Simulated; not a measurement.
The system is EuGe2Ru2.

```xyz
5
Lattice="-2.1444 2.1444 5.0577 2.1444 -2.1444 5.0577 2.1444 2.1444 -5.0577" Properties=species:S:1:pos:R:3 pbc="T T T"
Eu    0.0000    0.0000    0.0000
Ru    0.0000    2.1444    2.5289
Ru    2.1444    0.0000    2.5289
Ge    0.0000    0.0000    3.6703
Ge    0.0000    0.0000    6.4452
```

The cell comes from a database or a generator and needn't be the stable form of this composition.

* Program: an electronic-structure code
* Task: single point
* Functional: PBE
* Potentials or basis: built-in PAW
* Cutoff: 420 eV (not typed: the program's choice for these potentials)
* k mesh: 9 × 9 × 9
* Occupations: fermi-dirac, width 0.05 eV
* Spin: collinear spin, ferromagnetic start
* Starting moments: [7.0, 1.0, 1.0, 0.0, 0.0] μB

On this cell: pressure 2.1 GPa; largest force 0.357 eV/Å; net moment 6.83 μB per cell; site moments Eu +6.68; Ru -0.03; Ge -0.00 μB; band gap on the k mesh none (metal or under the smearing width).

The same run follows on a disturbed copy (atoms moved at random, drawn with an rms of 0.05 Å):

```xyz
5
Lattice="-2.1444 2.1444 5.0577 2.1444 -2.1444 5.0577 2.1444 2.1444 -5.0577" Properties=species:S:1:pos:R:3 pbc="T T T"
Eu   -0.0126   -0.0526    0.0201
Ru    0.0092    2.0991    2.5291
Ru    2.1430    0.0113    2.5759
Ge   -0.0153    0.0492    3.6791
Ge   -0.0212   -0.0465    6.4338
```

Question: What does the disturbed cell give?

Answer: The energy (extrapolated to zero smearing) moves by +18.0 meV/atom; pressure 2.2 GPa; largest force 1.346 eV/Å; net moment 6.83 μB per cell; site moments Eu +6.67; Ru -0.03; Ge -0.00 μB; band gap on the k mesh none (metal or under the smearing width).

Forces in eV/Å, atoms in the order of the input:
```
Eu  -0.001  0.171 -0.007
Ru  -0.365  1.192 -0.085
Ru  -0.139 -0.746 -0.403
Ge   0.167 -1.199  0.589
Ge   0.338  0.581 -0.095
```

Stress tensor (GPa, compression positive):
```
 2.94  0.00 -0.28
 0.00  1.80 -2.69
-0.28 -2.69  2.00
```

Caveats: spin-orbit coupling is left out, which moves the levels of the heavy elements; without U or exact exchange the f levels are misplaced, which can close gaps and shift moments and volumes.

Of two timed runs behind this (PBE single point; inputs of 5 atoms), the shorter took 50 s of wall time and the longer 7 min, on 2 threads of Arm Neoverse V1. Launch command: `dft run input.yaml --threads 2 --pin off --max-ram 5120MiB --backend cpu --events-out ev --progress --plain --runs-dir out`. The hosts were shared, so the times are rough. The program was a development build.
